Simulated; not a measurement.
# YSi2Rh2: one crystal by all-electron and frozen-core methods

Does the method matter for YSi2Rh2? The same cell, functional and mesh are run with LAPW, all electrons, frozen-core PAW and all-electron PAW on datasets made for the crystal.

The COD entry's cell or inner coordinates are ideal or old and differ from later refinements, so a difference from it is no clean test against experiment.

Method: DFT PBE, scalar-relativistic.

## (1) The structure to begin with

It takes space group I4/mmm (No. 139, tetragonal). The conventional cell has a = 4.031 Å, b = 4.031 Å, c = 9.920 Å, α = 90.00°, β = 90.00°, γ = 90.00°. Around Y (site symmetry 4/mmm) lie 8 Si at 3.11 Å and 8 Rh at 3.20 Å. Si (site symmetry 4mm) is surrounded by 4 Rh at 2.37 Å and 1 Si at 2.48 Å and 4 Y at 3.11 Å. Rh (site symmetry -4m2) has 4 Si at 2.37 Å as nearest neighbours.

Structure file:

```
CELL_PARAMETERS angstrom
-2.01550 2.01550 4.96000
2.01550 -2.01550 4.96000
2.01550 2.01550 -4.96000
ATOMIC_POSITIONS crystal
Y 0.00000 0.00000 0.00000
Si 0.37500 0.37500 0.00000
Si 0.62500 0.62500 0.00000
Rh 0.75000 0.25000 0.50000
Rh 0.25000 0.75000 0.50000
```

The cell is a deposited one (Crystallography Open Database entry 1537998); the temperature and pressure of the measurement aren't taken into account, and nothing was relaxed.

Atoms are numbered in the order of the input: Y1, Si2, Si3, Rh4, Rh5.

## (2) LAPW, all electrons

The input, input.yaml:

```yaml
crystal:
  lattice:
    - [-2.0155, 2.0155, 4.96]
    - [2.0155, -2.0155, 4.96]
    - [2.0155, 2.0155, -4.96]
  atoms:
    - { symbol: "Y", position: [0.0, 0.0, 0.0] }
    - { symbol: Si, position: [0.375, 0.375, 0.0] }
    - { symbol: Si, position: [0.625, 0.625, 0.0] }
    - { symbol: Rh, position: [0.75, 0.25, 0.5] }
    - { symbol: Rh, position: [0.25, 0.75, 0.5] }
kpoints:
  mp_grid: { grid: [8, 8, 11] }
  band_path:
    path:
      - [0.0, 0.0, 0.0]
      - [0.0, 0.0, 0.5]
      - [0.25, 0.25, 0.25]
      - [0.0, 0.5, 0.0]
      - [0.0, 0.0, 0.0]
      - [0.5, 0.5, -0.5]
      - [0.2912802445, 0.7087197555, -0.2912802445]
      - [-0.2912802445, 0.2912802445, 0.2912802445]
      - [0.0, 0.0, 0.0]
    npoints: 8
scf:
  occupations: { method: fermi_dirac, width: 0.05 }
hamiltonian:
  xc: pbe
  pseudopotentials: { kind: all_electron, lapw: { basis_error: 0.001 } }
output:
  forces: true
  stress: true
  eigenvalues: true
  populations: true
  dos: { projected: true, de: 0.2, e_range: [-14, 8] }
```

The log of the run:

```text
Warning: crystal.symmetry: narrowed to the stabiliser of the k-point mesh — unitary ops 16 → 4; excluded 12 operations that carry a point of the 8×8×11 mesh (shift [0, 0, 0]) off the mesh (the run samples exactly the mesh kpoints.mp_grid names, as under crystal.symmetry.detect: false, and its converged state has the mesh's symmetry, not the crystal's; ε∞, the Born charges and the force constants of a linear response (`dielectric:` by the response, `phonons.method: dfpt`) are averaged over those of the crystal's operations that the state keeps within a tolerance, where `mesh_tensors`, `unaveraged_element` or `gamma_mean_max_change_ev_ang2` stands beside them; a row that `dielectric.field_direction` solves alone is averaged likewise, with nothing beside; a Γ-centred mesh of equal divisions is mapped onto itself by every operation and keeps the whole group, as does a half-shifted one under kpoints.further_shifts: images)
Y: projections on atomic orbitals take those of the free atom 1s2 2s2 2p6 3s2 3p6 3d10 4s2 4p6 4d1 5s2, of charge +0.00 (hamiltonian.pseudopotentials.projection_atoms)
Si: projections on atomic orbitals take those of the free atom 1s2 2s2 2p6 3s2 3p2, of charge +0.00 (hamiltonian.pseudopotentials.projection_atoms)
Rh: projections on atomic orbitals take those of the free atom 1s2 2s2 2p6 3s2 3p6 3d10 4s2 4p6 4d8 5s1, of charge +0.00 (hamiltonian.pseudopotentials.projection_atoms)
LAPW: plane waves up to 8.817 Å⁻¹, error target 1.0e-3 eV per atom; small_component_spin mean_spin; Si in spheres of 1.063 Å, 12 of its electrons in bands, Dirac shells []; Y in spheres of 1.304 Å, 29 of its electrons in bands, Dirac shells []; Rh in spheres of 1.304 Å, 27 of its electrons in bands, Dirac shells []
Engine: dft
Pseudopotentials: kind: all_electron
Pseudopotential: Y, LAPW, valence charge 29, Koelling and Harmon's equation, gaussian nucleus
Pseudopotential: Si, LAPW, valence charge 12, Koelling and Harmon's equation, gaussian nucleus
Pseudopotential: Rh, LAPW, valence charge 27, Koelling and Harmon's equation, gaussian nucleus
Functional definition: PBE
  parameter kappa = 0.804
  parameter beta = 0.06672455060314922
  exchange = pbe_x(kappa = kappa, mu = beta*pi^2/3)
  correlation = pbe_c(beta = beta)
Crystal: 5 atoms, lattice volume = 80.595 Å³
Basis set: ecut = 296.15559867756934 eV, 921 PW (Γ), FFT grids on a1+a3, a2+a3, a3, exchange–correlation at level 2
Bands: 65, of which v1, the nominal top of the filled ones, is band 54 counted from 1 (53 counted from 0)
Symmetry: 4 space group operations
k-points: 201 of 704
Non-local potential: Y, projectors of the file, none
Non-local potential: Si, projectors of the file, none
Non-local potential: Rh, projectors of the file, none
Initial density: superposition of atomic densities (chi_scale 0.1, normalization cell, long waves kept (reshape's long-wave potential 0.00 eV rms))
Initial wavefunctions: plane waves of lowest kinetic energy (no species holds an atomic orbital)
Functional: x = pbe(κ = 0.804, μ = 0.2195149727645171), c = pbe(β = 0.06672455060314922)
iter 1 solved again at ethr=1.78e-3 eV; its pass at ethr=1.00e-1 eV (dr2=1.90e0 eV) is discarded
SCF iter   1: F=—  HF=-368285.559347 eV  |F-HF|=—  |Δ(HF+E_count)|=         —  Δρ=4.59e-2  dr2=1.91e0  ethr=1.78e-3  ⟨swp⟩=2.0  Hψ=81100  notcnv=0
preconditioner: auto → Kerker (q_TF=auto, 2.860 Å⁻¹)  [metal: Δε(μ)=0.002 eV  Ē_g=11.488 eV  σ=0.050 eV  W_gap=0.01  n_scr=32 (ndim 8)  ℏωp=24.5 eV  f_vac=0.000  D(μ)=2.11/eV (n_scr^D=10)]
SCF iter   2: F=—  HF=-368285.540168 eV  |F-HF|=—  |Δ(HF+E_count)|=   1.92e-2  Δρ=4.05e-2  dr2=4.29e0  ethr=1.78e-3  ⟨swp⟩=3.0  Hψ=40457  notcnv=0  defer=1
SCF iter   3: F=—  HF=-368284.183820 eV  |F-HF|=—  |Δ(HF+E_count)|=    1.36e0  Δρ=1.79e-2  dr2=5.64e-1  ethr=1.78e-3  ⟨swp⟩=2.0  Hψ=35780  notcnv=0
SCF iter   4: F=—  HF=-368284.055927 eV  |F-HF|=—  |Δ(HF+E_count)|=         —  Δρ=5.57e-3  dr2=1.02e-1  ethr=5.27e-4  ⟨swp⟩=2.1  Hψ=38560  notcnv=0
the basis was enlarged: its passes take 803.8 KiB over the memory plan, 2 of 2 planned eigensolver slots
iter 5 solved again at ethr=7.17e-6 eV; its pass at ethr=9.55e-5 eV (dr2=7.67e-3 eV) is discarded
SCF iter   5: F=—  HF=-368284.041982 eV  |F-HF|=—  |Δ(HF+E_count)|=   1.39e-2  Δρ=2.69e-3  dr2=7.68e-3  ethr=7.17e-6  ⟨swp⟩=2.0  Hψ=65349  notcnv=0
SCF iter   6: F=—  HF=-368284.037044 eV  |F-HF|=—  |Δ(HF+E_count)|=   4.94e-3  Δρ=1.16e-3  dr2=1.56e-3  ethr=7.17e-6  ⟨swp⟩=2.0  Hψ=37413  notcnv=0
SCF iter   7: F=—  HF=-368284.035519 eV  |F-HF|=—  |Δ(HF+E_count)|=   1.52e-3  Δρ=3.27e-4  dr2=1.18e-4  ethr=1.46e-6  ⟨swp⟩=2.0  Hψ=37411  notcnv=0
SCF iter   8: F=—  HF=-368284.035482 eV  |F-HF|=—  |Δ(HF+E_count)|=   3.64e-5  Δρ=1.13e-4  dr2=1.51e-5  ethr=1.10e-7  ⟨swp⟩=2.0  Hψ=37414  notcnv=0
SCF iter   9: F=—  HF=-368284.035476 eV  |F-HF|=—  |Δ(HF+E_count)|=   6.10e-6  Δρ=3.57e-5  dr2=1.46e-6  ethr=1.41e-8  ⟨swp⟩=2.0  Hψ=37412  notcnv=0
SCF iter  10: F=—  HF=-368284.035476 eV  |F-HF|=—  |Δ(HF+E_count)|=   2.15e-8  Δρ=2.00e-5  dr2=7.24e-7  ethr=1.36e-9  ⟨swp⟩=2.0  Hψ=37414  notcnv=0
SCF iter  11: F=-368284.035476 eV  HF=-368284.035476 eV  |F-HF|=1.76e-8  |Δ(HF+E_count)|=   2.46e-7  Δρ=5.85e-6  dr2=4.00e-8  ethr=6.76e-10  ⟨swp⟩=2.0  Hψ=37412  notcnv=0
SCF 1 converged in 11 iterations: F = -368284.035476 eV  dr2 = 4.00e-8
NSCF: frozen V_eff on 65 k-points
SCF converged after 11 iterations
Free energy (F): -368284.035476 eV
Harris-Foulkes:  -368284.035476 eV  (|F-HF|=1.76e-8)
Internal energy: -368284.016058 eV  (E = F + TS)
E sigma→0 (E₀):  -368284.025767 eV
Entropy (-TS):   -0.019418 eV (-3.884 meV/atom)
Fermi energy:    17.339457 eV
--- Per-component energies (eV) ---
  E_band       = -10783.988436
  E_kinetic    = 382079.521665
  E_xc         = -11689.456875
  E_electrostatic = -738674.080848  (all electrons and nuclei)
  E_smearing   = -0.019418  (= −TS)
  E_closure    = 0.000000  (closes the sum)
  E_atoms      = -368248.498837  (free atoms, spherical and without spin; not in F)
  Σ components = -368284.035476   (vs F -368284.035476, Δ=0.00e0)
  Basis errors (estimates in eV, not in F): energy 3.4e-4 per atom: plane waves 3.0e-4 (1.7e-4 summed), levels above the bands 1.1e-59, relativity 4.4e-8, radial functions 4.3e-5, core shells 7.8e-7; eigenvalues (radial functions only) 2.8e-6; not estimated: angular momenta, meshes, grids; target (lapw.basis_error) 1.0e-3; muffin-tin radii Si 1.063 Å, Y 1.304 Å, Rh 1.304 Å
--- Forces (eV/Å), atoms counted from 1 ---
  atom   1  Y      0.00000000     0.00000000     0.00000000
  atom   2  Si     0.00293943     0.00293943     0.78876670
  atom   3  Si    -0.00293943    -0.00293943    -0.78876670
  atom   4  Rh    -0.00273645     0.00273645     0.00000000
  atom   5  Rh     0.00273645    -0.00273645     0.00000000
  max |Σ_I F_I| component: 8.67e-19 eV/Å
--- Stress (GPa, compression-positive) ---
        4.832237       0.031247      -0.015465
        0.031247       4.832237      -0.015465
       -0.015465      -0.015465       4.509161
  P = ⅓ Tr σ = 4.7245 GPa (47.245 kbar)
--- Band table (eV; the first three rows and the last of 201) ---
  k-point 0: bands = ["-345.8650", "-279.6521", "-279.6521", "-279.6148", "-279.6148", "-279.6076", "-279.6076", "-279.6072", "-279.6072", "-279.6068", "-279.6068", "-263.5787", "-263.5693", "-263.5691", "-128.1887", "-128.1817", "-128.1815", "-128.1778", "-128.1766", "-116.7195", "-116.7186", "-72.7751", "-72.7672", "-72.7547", "-72.7545", "-72.7541", "-72.7539", "-61.5624", "-61.5255", "-29.6210", "-29.6197", "-29.4172", "-29.4159", "-29.3994", "-29.3516", "-25.1291", "-5.1708", "-5.1279", "-5.1275", "6.3935", "9.2760", "10.9037", "12.3747", "12.4169", "12.4179", "14.0965", "14.6600", "14.6605", "15.1390", "15.5477", "15.9114", "16.4047", "16.4052", "16.8560", "17.2526", "19.6654", "19.6658", "20.0988", "21.2591", "21.7035", "23.0133", "23.0136", "23.0332", "24.4837", "26.3651"]
  k-point 1: bands = ["-345.8650", "-279.6521", "-279.6521", "-279.6148", "-279.6148", "-279.6076", "-279.6076", "-279.6072", "-279.6072", "-279.6068", "-279.6068", "-263.5787", "-263.5693", "-263.5691", "-128.1887", "-128.1817", "-128.1815", "-128.1778", "-128.1766", "-116.7195", "-116.7186", "-72.7751", "-72.7672", "-72.7547", "-72.7546", "-72.7541", "-72.7539", "-61.5609", "-61.5270", "-29.6220", "-29.6035", "-29.4359", "-29.4143", "-29.3975", "-29.3534", "-25.1282", "-5.1692", "-5.1384", "-5.1352", "6.5436", "9.3343", "11.0533", "12.1699", "12.5174", "12.5783", "13.7469", "14.4902", "15.0311", "15.0334", "15.5283", "15.7482", "15.8818", "16.3850", "16.7743", "17.5746", "18.5529", "19.9907", "20.6773", "21.4777", "22.2983", "22.6294", "22.6896", "23.8904", "25.0439", "25.6944"]
  k-point 2: bands = ["-345.8650", "-279.6521", "-279.6521", "-279.6148", "-279.6148", "-279.6076", "-279.6076", "-279.6072", "-279.6072", "-279.6068", "-279.6068", "-263.5787", "-263.5693", "-263.5691", "-128.1887", "-128.1817", "-128.1815", "-128.1778", "-128.1766", "-116.7195", "-116.7186", "-72.7751", "-72.7672", "-72.7547", "-72.7546", "-72.7541", "-72.7539", "-61.5570", "-61.5309", "-29.6280", "-29.5561", "-29.4858", "-29.4100", "-29.3921", "-29.3583", "-25.1258", "-5.1650", "-5.1646", "-5.1557", "6.9463", "9.4859", "11.3487", "11.9377", "12.7999", "12.8779", "13.3743", "13.7585", "14.8777", "15.3364", "15.3365", "15.3710", "15.3955", "16.3306", "16.6100", "17.7630", "17.8703", "20.7480", "20.9399", "21.5829", "21.7965", "22.7057", "23.7722", "24.1033", "24.7419", "25.2018"]
  k-point 200: bands = ["-345.8650", "-279.6521", "-279.6521", "-279.6148", "-279.6148", "-279.6076", "-279.6076", "-279.6072", "-279.6072", "-279.6068", "-279.6068", "-263.5787", "-263.5693", "-263.5691", "-128.1887", "-128.1817", "-128.1815", "-128.1778", "-128.1766", "-116.7195", "-116.7186", "-72.7751", "-72.7673", "-72.7547", "-72.7546", "-72.7541", "-72.7539", "-61.5620", "-61.5259", "-29.6203", "-29.6166", "-29.4219", "-29.4155", "-29.4000", "-29.3519", "-25.1269", "-5.1890", "-5.1282", "-5.1273", "7.5321", "7.8538", "11.0774", "12.3268", "12.3888", "12.4604", "13.3312", "14.0197", "14.2769", "14.4417", "15.8898", "16.5925", "16.6154", "17.4138", "17.6622", "18.7873", "19.7440", "20.6542", "20.7872", "21.0927", "21.4997", "22.6090", "22.7273", "22.9892", "22.9977", "23.5158"]
--- Löwdin populations: 5 sites ---
  site symbol       q [e]
     0      Y     38.5970
     1     Si     14.1407
     2     Si     14.1407
     3     Rh     44.8671
     4     Rh     44.8671
  spilling = 0.002467 (of n_electrons = 157.000000)
```

Run time: 2.7 min. Hardware: 2 threads, shared host.

Read from it: pressure 4.72 GPa; no gap; largest force 0.789 eV/Å.

At the corners of the path (eV, zero at the Fermi level):

```tsv
point	band 51	band 52	band 53	band 54	band 55	band 56	band 57
Γ	-1.43	-0.93	-0.93	-0.48	-0.09	2.33	2.33
X	-1.97	-1.92	-1.75	-1.38	0.47	0.73	3.34
P	-1.95	-1.94	-1.60	-1.60	0.62	0.62	2.95
N	-2.91	-2.22	-1.45	-0.06	1.93	2.12	2.89
Γ	-1.43	-0.93	-0.93	-0.48	-0.09	2.33	2.33
M	-0.47	-0.47	-0.09	0.08	1.38	2.41	3.46
S	-2.72	-2.71	0.05	0.24	0.69	2.49	2.75
S0	-2.72	-2.71	0.05	0.24	0.69	2.49	2.75
Γ	-1.43	-0.93	-0.93	-0.48	-0.09	2.33	2.33
```

States per cell, counted by energy window (eV from the Fermi level, on a grid of 0.20 eV):

```tsv
from	to	total	Rh 4d	Si 3p	Y 4d	Si 3s
-10	-9	1.71	0.18	0.09	0.12	1.00
-9	-8	0.96	0.18	0.12	0.07	0.41
-8	-7	0.99	0.28	0.11	0.06	0.48
-7	-6	0.13	0.06	0.05	0.01	0.00
-6	-5	3.18	1.50	1.12	0.13	0.04
-5	-4	4.30	2.83	1.05	0.21	0.02
-4	-3	6.39	4.45	1.18	0.35	0.11
-3	-2	5.67	4.41	0.72	0.26	0.07
-2	-1	3.22	2.06	0.58	0.33	0.08
-1	0	1.91	0.68	0.46	0.53	0.06
0	1	2.74	1.21	0.59	0.71	0.04
1	2	1.86	0.54	0.39	0.73	0.05
2	3	1.60	0.21	0.26	0.84	0.10
3	4	3.09	0.26	0.43	1.69	0.31
4	5	3.83	0.32	0.73	1.82	0.42
```

(Part 1 of 2 ends here.)
